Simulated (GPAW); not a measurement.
# YbS (Fm-3m) in GPAW: further runs

One crystal, YbS, is run at these levels: PBE+D3(BJ), PBE, optPBE-vdW, optB88-vdW; tasks: equation of state, band structure.

Everything below comes from runs of GPAW 26.7.0. Logs are shortened: lines on timing, memory, paths and dates and some standing lists are left out, and cuts for length are marked. The log counts tension as positive stress, the text compression.

## 1. Starting point

The structure is cubic, space group Fm-3m (No. 225). The conventional cell has a = 5.677 Å, b = 5.677 Å, c = 5.677 Å, α = 90.00°, β = 90.00°, γ = 90.00°. Around Yb (site symmetry m-3m) lie 6 S at 2.84 Å. S (site symmetry m-3m) is surrounded by 6 Yb at 2.84 Å.

## 2. Equation of state, PBE+D3(BJ), collinear spin, ferromagnetic start

Input file run.py:

```python
from ase.calculators.mixing import SumCalculator
from ase.eos import EquationOfState
from ase.io import Trajectory, read
from ase.units import GPa
from dftd3.ase import DFTD3
from gpaw import GPAW, PW

atoms = read('YbS.xyz')
atoms.set_initial_magnetic_moments([1.0, 0.0])

traj = Trajectory('eos.traj', 'w')
volumes, energies = [], []
for x in [0.94, 0.96, 0.98, 1.0, 1.02, 1.04, 1.06]:
    a = atoms.copy()
    a.set_cell(atoms.cell * x**(1 / 3), scale_atoms=True)
    calc = GPAW(mode=PW(800),
                xc='PBE',
                kpts={'size': (6, 6, 6), 'gamma': True},
                occupations={'name': 'fermi-dirac', 'width': 0.05},
                nbands=29,
                convergence={'density': 1e-05, 'energy': 1e-05},
                maxiter=150,
                txt=f'eos-{x:.2f}.txt')
    a.calc = SumCalculator([calc, DFTD3(method='pbe', damping='d3bj')])
    energies.append(a.get_potential_energy())
    volumes.append(a.get_volume())
    p = -a.get_stress()[:3].mean() / GPa
    calc.write(f'eos-{x:.2f}.gpw')
    traj.write(a)
    print(f'{x:.2f} {volumes[-1]:10.4f} A^3 {energies[-1]:14.6f} eV {p:9.3f} GPa', flush=True)

v0, e0, B = EquationOfState(volumes, energies, eos='birchmurnaghan').fit()
print(f'V0 = {v0:.4f} A^3, E0 = {e0:.6f} eV, B0 = {B / GPa:.2f} GPa')
```

Input file YbS.xyz:

```xyz
2
Lattice="0.0000000000 2.8385000000 2.8385000000 2.8385000000 0.0000000000 2.8385000000 2.8385000000 2.8385000000 0.0000000000" Properties=species:S:1:pos:R:3 pbc="T T T"
Yb     2.8385000000      2.8385000000      2.8385000000
S      0.0000000000      0.0000000000      0.0000000000
```

Potentials or basis: GPAW PAW data sets (gpaw-data 1.2.1), pw.

On the command line:

```sh
$ OMP_NUM_THREADS=1 python run.py
```

The program printed:

```text
__  _  _
 | _ |_)|_||  |
 |__||  | ||/\| - 26.7.0

Input parameters:
  mode=PW(ecut=800.0),
  convergence={'density': 1e-05, 'energy': 1e-05},
  kpts=MonkhorstPack(size=(6, 6, 6), gamma=True),
  maxiter=150,
  nbands=29,
  occupations=Occupations(name='fermi-dirac', width=0.05),
  xc=XC(name='PBE')

Diagonalizing LCAO Hamiltonian
Converting LCAO to pw mode

                Yb

       S

Atoms  # Å, Bohr magnetons
|   | symbol |        x |        y |        z |    initial magnetic moments |
|---|--------|----------|----------|----------|-----------------------------|
| 0 |     Yb | 2.780555 | 2.780555 | 2.780555 | ( 0.0000,  0.0000,  1.0000) |
| 1 |      S | 0.000000 | 0.000000 | 0.000000 | ( 0.0000,  0.0000,  0.0000) |

Unit cell  # Å
| periodic |        x |        y |        z |  lengths |    angles |
|----------|----------|----------|----------|----------|-----------|
|      yes | 0.000000 | 2.780555 | 2.780555 | 3.932299 | 60.000000 |
|      yes | 2.780555 | 0.000000 | 2.780555 | 3.932299 | 60.000000 |
|      yes | 2.780555 | 2.780555 | 0.000000 | 3.932299 | 60.000000 |

Number of symmetries: 48
Symmetry operations  # r_c * U_cc + t_c -> r_c
|    | kind |            matrix            |
|----|------|------------------------------|
|  0 |  σ   |  1, 0, 0,  1, 0,-1,  1,-1, 0 |
|  1 |  C2  |  1, 0, 0,  1,-1, 0,  1, 0,-1 |
|  2 |  E   |  1, 0, 0,  0, 1, 0,  0, 0, 1 |
|  3 |  σ   |  1, 0, 0,  0, 0, 1,  0, 1, 0 |
|  4 |  C4  |  1, 0,-1,  1, 0, 0,  1,-1, 0 |
|  5 |  S6  |  1, 0,-1,  1,-1, 0,  1, 0, 0 |
|  6 |  σ   |  1, 0,-1,  0, 1,-1,  0, 0,-1 |
|  7 |  C3  |  1, 0,-1,  0, 0,-1,  0, 1,-1 |
|  8 |  S6  |  1,-1, 0,  1, 0, 0,  1, 0,-1 |
|  9 |  C4  |  1,-1, 0,  1, 0,-1,  1, 0, 0 |
| 10 |  C3  |  1,-1, 0,  0,-1, 1,  0,-1, 0 |
| 11 |  σ   |  1,-1, 0,  0,-1, 0,  0,-1, 1 |
| 12 |  σ   |  0, 1, 0,  1, 0, 0,  0, 0, 1 |
| 13 |  C4  |  0, 1, 0,  0, 1,-1, -1, 1, 0 |
| 14 |  C3  |  0, 1, 0,  0, 0, 1,  1, 0, 0 |
| 15 |  S6  |  0, 1, 0, -1, 1, 0,  0, 1,-1 |
| 16 |  C2  |  0, 1,-1,  1, 0,-1,  0, 0,-1 |
| 17 |  σ   |  0, 1,-1,  0, 1, 0, -1, 1, 0 |
| 18 |  S4  |  0, 1,-1,  0, 0,-1,  1, 0,-1 |
| 19 |  C4  |  0, 1,-1, -1, 1, 0,  0, 1, 0 |
| 20 |  C3  |  0, 0, 1,  1, 0, 0,  0, 1, 0 |
| 21 |  σ   |  0, 0, 1,  0, 1, 0,  1, 0, 0 |
| 22 |  S6  |  0, 0, 1,  0,-1, 1, -1, 0, 1 |
| 23 |  C4  |  0, 0, 1, -1, 0, 1,  0,-1, 1 |
| 24 |  S4  |  0, 0,-1,  1, 0,-1,  0, 1,-1 |
| 25 |  C3  |  0, 0,-1,  0, 1,-1,  1, 0,-1 |
| 26 |  C2  |  0, 0,-1,  0,-1, 0, -1, 0, 0 |
| 27 |  S6  |  0, 0,-1, -1, 0, 0,  0,-1, 0 |
| 28 |  S4  |  0,-1, 1,  1,-1, 0,  0,-1, 0 |
| 29 |  C4  |  0,-1, 1,  0, 0, 1, -1, 0, 1 |
| 30 |  C2  |  0,-1, 1,  0,-1, 0,  1,-1, 0 |
| 31 |  σ   |  0,-1, 1, -1, 0, 1,  0, 0, 1 |
| 32 |  C3  |  0,-1, 0,  1,-1, 0,  0,-1, 1 |
| 33 |  S6  |  0,-1, 0,  0, 0,-1, -1, 0, 0 |
| 34 |  S4  |  0,-1, 0,  0,-1, 1,  1,-1, 0 |
| 35 |  C2  |  0,-1, 0, -1, 0, 0,  0, 0,-1 |
| 36 |  C2  | -1, 1, 0,  0, 1, 0,  0, 1,-1 |
| 37 |  S6  | -1, 1, 0,  0, 1,-1,  0, 1, 0 |
| 38 |  S4  | -1, 1, 0, -1, 0, 1, -1, 0, 0 |
| 39 |  C3  | -1, 1, 0, -1, 0, 0, -1, 0, 1 |
| 40 |  S6  | -1, 0, 1,  0, 0, 1,  0,-1, 1 |
| 41 |  C2  | -1, 0, 1,  0,-1, 1,  0, 0, 1 |
| 42 |  C3  | -1, 0, 1, -1, 1, 0, -1, 0, 0 |
| 43 |  S4  | -1, 0, 1, -1, 0, 0, -1, 1, 0 |
| 44 |  C2  | -1, 0, 0,  0, 0,-1,  0,-1, 0 |
| 45 |  i   | -1, 0, 0,  0,-1, 0,  0, 0,-1 |
| 46 |  σ   | -1, 0, 0, -1, 1, 0, -1, 0, 1 |
| 47 |  C2  | -1, 0, 0, -1, 0, 1, -1, 1, 0 |

BZ-sampling:
  Number of BZ points: 216
  Number of IBZ points: 16

  Monkhorst-Pack size: [6, 6, 6]
  Monkhorst-Pack shift: [0.08333333333333333, 0.08333333333333333, 0.08333333333333333]

K-points  # in reciprocal-cell coordinates
|     |                                coordinates |     weight |
|-----|--------------------------------------------|------------|
|   0 | (  0.00000000,   0.00000000,   0.00000000) | 0.00462963 |
|   1 | (  0.16666667,   0.16666667,   0.00000000) | 0.02777778 |
|   2 | (  0.16666667,   0.16666667,   0.16666667) | 0.03703704 |
|   3 | (  0.33333333,   0.16666667,   0.16666667) | 0.05555556 |
|   4 | (  0.33333333,   0.33333333,  -0.33333333) | 0.05555556 |
|   5 | (  0.33333333,   0.33333333,   0.00000000) | 0.02777778 |
|   6 | (  0.33333333,   0.33333333,   0.16666667) | 0.11111111 |
|   7 | (  0.33333333,   0.33333333,   0.33333333) | 0.03703704 |
|   8 | (  0.50000000,   0.33333333,  -0.33333333) | 0.11111111 |
|   9 | (  0.50000000,   0.33333333,  -0.16666667) | 0.05555556 |
| ... |                                            |            |
|  15 | (  0.50000000,   0.50000000,   0.50000000) | 0.01851852 |

Plane wave coefficients: 2229
Cutoff: 800.0 eV

Spin-components: 2 (collinear spins)
Bands:           29
Projectors:      13
Spin-degeneracy: 1
Datatype:        complex128

Parallelization:
  kpt:    1
  domain: 1
  band:   1

Density:
  Valence electrons: 30.0
  Components: 2
  Grid points: [27 27 27]
  Charge: 0.0  # |e|

Potential:
  Grid points: [27 27 27]

species:
  Yb:
    name:    Ytterbium
    Z:       70.0
    valence: 24
    core:    46
    charge:  0.0  # [|e|]
    compensation charges:
      type: gauss
      rc: 0.35  # [Å]
      lmax: 2
    cutoffs:
      filter: 1.17  # [Å]
      core: 1.64  # [Å]
    projectors
    | kind |    occ | energy [eV] | rcut [Å] |
    |------|--------|-------------|----------|
    |   5s |  2.000 |     -54.928 |    1.164 |
    |   6s |  2.000 |      -3.920 |    1.164 |
    |   5p |  6.000 |     -27.426 |    1.164 |
    |   6p |  0.000 |      -1.107 |    1.164 |
    |   5d |  0.000 |      -0.667 |    1.164 |
    |   4f | 14.000 |      -3.009 |    1.164 |
    |    d |        |      26.544 |    1.164 |
    |    f |        |      24.202 |    1.164 |

    Using partial waves for Yb as LCAO basis

  S:
    name:    Sulfur
    Z:       16.0
    valence: 6
    core:    10
    charge:  0.0  # [|e|]
    compensation charges:
      type: gauss
      rc: 0.24  # [Å]
      lmax: 2
    cutoffs:
      filter: 1.77  # [Å]
      core: 1.66  # [Å]
    projectors
    | kind |    occ | energy [eV] | rcut [Å] |
    |------|--------|-------------|----------|
    |   3s |  2.000 |     -17.254 |    0.974 |
    |   3p |  4.000 |      -7.008 |    0.979 |
    |    s |        |       9.957 |    0.974 |
    |    p |        |      20.203 |    0.979 |
    |    d |        |       0.000 |    0.900 |

    Using partial waves for S as LCAO basis

Reference energy: -393442.892539  # eV

eigensolver:
  PPCG
  Converge bands: occupied
  niter=2

density mixing:
  MSR1-Mixer
  Pratt-step length: 0.05
  Maximum mixing coefficient: 0.75
  Old densities: 10
  SVD Regularization: 0.005
  Good broyden scale: 1.0
  Trust region scale: 1.0
  Backstep threshold: 4.0
  History deletion threshold: 6.0
  Fourier metric: weight=20.0, sigma=0.015

occupation numbers:
  Fermi-Dirac:
    width: 0.0500  # eV

poisson solver:
  ecut: 6400.0  # eV

xc functional:
  name: PBE with 2 nearest neighbor stencil

convergence criteria:
- Maximum integral of absolute [dens]ity change: 1e-05 electrons / valence electron
- Maximum [total energy] change in last 3 cyles: 1e-05 eV / valence electron
- Maximum integral of absolute [eigenst]ate change: 4e-08 eV^2 / valence electron
maximum number of iterations: 150

SCF iterations
|iter     | |      energy | eigst |  dens |  magmom |
|---------|-|-------------|-------|-------|---------|
|iter:   1| |  -15.211549 | -0.12 |       |  +0.8292|
|iter:   2| |  -13.533210 | -2.02 | -0.96 |  +0.7877|
|iter:   3| |  -13.320002 | -0.22 | -1.00 |  +0.3295|
|iter:   4| |  -10.148112 | -0.63 | -0.71 |  +0.3963|
|iter:   5| |   -9.705863 | -2.17 | -1.33 |  +0.2734|
|iter:   6| |   -9.624326 | -1.62 | -1.52 |  +0.0414|
|iter:   7| |   -9.578301 | -3.34 | -1.71 |  -0.0815|
|iter:   8| |   -9.540460 | -3.26 | -1.83 |  -0.1065|
|iter:   9| |   -9.531159 | -3.17 | -2.11 |  -0.0637|
|iter:  10| |   -9.531160 | -5.04 | -2.75 |  -0.0347|
|iter:  11| |   -9.531231c| -5.92 | -3.15 |  -0.0100|
|iter:  12| |   -9.531219c| -6.63 | -3.50 |  -0.0019|
|iter:  13| |   -9.531216c| -7.54c| -3.96 |  +0.0001|
|iter:  14| |   -9.531212c| -8.05c| -4.34 |  -0.0000|
|iter:  15| |   -9.531211c| -7.69c| -4.87 |  -0.0000|
|iter:  16| |   -9.531211c| -8.51c| -5.32c|  +0.0000|

Converged in 16 steps
Energy contributions relative to reference atoms: (reference = -393442.892539)

Energy contributions:
  Kinetic:         -26.731511
  Coulomb:          24.866906
  Zero:              0.421048
  External:          0.000000
  Xc:               -8.078539
  Entropy:          -0.018230
  Spinorbit:         0.000000
  ----------------------------
  Free energy:      -9.540326
  Extrapolated:     -9.531211

dipole moment: (-17.799487, -17.799487, -17.799487)  # |e|*Ang

Total magnetic moment: (0.000000, 0.000000, 0.000001)

Local magnetic moments
|        x |        y |         z |
|----------|----------|-----------|
| 0.000000 | 0.000000 | -0.000008 |  # Yb   0
| 0.000000 | 0.000000 | -0.000007 |  # S    1

Fermi level: 9.016
Eigenvalues  # (at kpt = [0.000, 0.000, 0.000])
| band index |      eig [eV] | occ [0-1] |      eig [eV] | occ [0-1] |
|------------|---------------|-----------|---------------|-----------|
|          0 |       -42.408 |     1.000 |       -42.408 |     1.000 |
|        ... |               |           |               |           |
|          4 |        -5.306 |     1.000 |        -5.306 |     1.000 |
|          5 |         6.201 |     1.000 |         6.201 |     1.000 |
|          6 |         6.201 |     1.000 |         6.201 |     1.000 |
|          7 |         6.201 |     1.000 |         6.201 |     1.000 |
|          8 |         8.619 |     1.000 |         8.619 |     1.000 |
|          9 |         8.747 |     0.995 |         8.747 |     0.995 |
[... 8 lines left out ...]
|         18 |        10.663 |     0.000 |        10.663 |     0.000 |
|         19 |        11.670 |     0.000 |        11.670 |     0.000 |
|        ... |               |           |               |           |
|         28 |        27.466 |     0.000 |        27.466 |     0.000 |

No gap
No difference between direct/indirect transitions

Stress tensor  # eV/Ang^3
|         x |         y |         z |
|-----------|-----------|-----------|
| -0.007486 |  0.000000 |  0.000000 |
|  0.000000 | -0.007486 |  0.000000 |
|  0.000000 |  0.000000 | -0.007486 |

# Writing to eos-0.94.gpw (mode='')
```

It took 9.4 min on 1 thread of Arm Neoverse V1, shared host; peak memory 0.44 GiB.

What came out:

* Equilibrium volume: 20.91 Å³/atom (rough: see the caveat)
* Bulk modulus: 69 GPa (rough)

Energy against volume, from the lowest point:
| volume (Å³/atom) | energy (meV/atom) |
| --- | --- |
| 21.498 | 0.00 |
| 21.955 | 6.92 |
| 22.413 | 17.12 |
| 22.870 | 30.25 |
| 23.327 | 45.94 |
| 23.785 | 63.94 |
| 24.242 | 83.96 |

Caveat: one-centre terms of the f shell are cut off; the minimum lies near or beyond the end of the volumes run; spin-orbit coupling is left out, which moves the levels of the heavy elements; without U or exact exchange the f levels are misplaced, which can shift volumes. The state reached can hang on the start; a lower one may exist.

(Continued in part 2 of 4.)
